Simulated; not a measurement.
# YCo2Ge2 (I4/mmm): equation of state

The task here is to estimate one member of a computed series from the others.

Program: an electronic-structure code. Level of theory: DFT PBE, scalar-relativistic, plane waves, PAW. These are calculated values, not measurements.

Spin polarisation is switched off on purpose; where the compound carries moments, volume, stiffness and gap are then not the real material's.

## The system as given

Symmetry: I4/mmm, No. 139, tetragonal system. The conventional cell has a = 3.954 Å, b = 3.954 Å, c = 10.154 Å, α = 90.00°, β = 90.00°, γ = 90.00°. Around Y (site symmetry 4/mmm) lie 8 Ge at 3.08 Å and 8 Co at 3.22 Å. Around Co (site symmetry -4m2) lie 4 Ge at 2.33 Å. Ge (site symmetry 4mm) has 4 Co at 2.33 Å and 1 Ge at 2.60 Å as nearest neighbours.

Structure file:

```
Y Co Ge
1.0
    -1.97698    1.97698    5.07685
     1.97698   -1.97698    5.07685
     1.97698    1.97698   -5.07685
Y Co Ge
1 2 2
Cartesian
  0.0000 0.0000 0.0000
  0.0000 1.9770 2.5384
  1.9770 0.0000 2.5384
  0.0000 0.0000 6.3754
  0.0000 0.0000 3.7783
```

An earlier run at PBE left this cell at 15.874 Å³/atom and 0.01 GPa (14×14×14 mesh).

Volume factors to run: 0.980, 1.020, 0.960, 1.040.

Set-up of the first run:

File input.yaml:

```yaml
crystal:
  lattice:
    - [-1.9637160398, 1.9637160398, 5.0427721141]
    - [1.9637160398, -1.9637160398, 5.0427721141]
    - [1.9637160398, 1.9637160398, -5.0427721141]
  atoms:
    - { symbol: "Y", position: [0.0, 0.0, 0.0] }
    - { symbol: Co, position: [0.75, 0.25, 0.5] }
    - { symbol: Co, position: [0.25, 0.75, 0.5] }
    - { symbol: Ge, position: [0.6278933259, 0.6278933259, 0.0] }
    - { symbol: Ge, position: [0.3721066741, 0.3721066741, 0.0] }
basis:
  ecutwfc: 420
  ecutrho_ratio: 4
kpoints:
  mp_grid: { grid: [14, 14, 14] }
hamiltonian:
  xc: pbe
scf:
  occupations: { method: gaussian, width: 0.05 }
output:
  forces: true
  stress: true
  eigenvalues: true
relax:
  f_tol: 0.01
  max_steps: 40
  cell: { stress_tol: 0.1, fix: [volume] }
```

On the command line:

```sh
$ dft run input.yaml --threads 1 --pin off --max-ram 2560MiB --backend cpu --events-out ev --progress --plain --runs-dir out
```

Among the steps run: Volume × 0.980; At 1.020 of the relaxed volume; Scaling the volume by 0.960; At 1.040 of the relaxed volume.

One table of the session follows, with a row left open; its other results are not shown here.

It belongs to the step «Energy and pressure against volume». 

| volume (Å³/atom) | energy (meV/atom) | pressure (GPa) |
| --- | --- | --- |
| 15.239 | 10.99 | 5.76 |
| 15.557 | 2.65 | 2.72 |
| 15.874 | 0.00 | 0.01 |
| 16.192 | ? | ? |
| 16.509 | 9.39 | -4.57 |

Q: Estimate the row for volume (Å³/atom) = 16.192 from the others.

Worked estimate for «energy (meV/atom)». A straight line through the neighbours (15.874, 0.00) and (16.509, 9.39) gives 0.00 + (9.39 − 0.00) × (16.192 − 15.874) / (16.509 − 15.874) = 4.70; a parabola fitted to 3 rows on both sides gives 2.25.

The run gave: energy (meV/atom): 2.43; pressure (GPa): -2.41. In «energy (meV/atom)» the line misses by +2.27 and the parabola by -0.18.

Cost: 5 of the runs behind this (inputs of 5 atoms) took 2.7 to 4.9 min of wall time each (median 2.8 min), on one thread of Arm Neoverse V2. The hosts were shared, so the times are rough. The program was a development build.
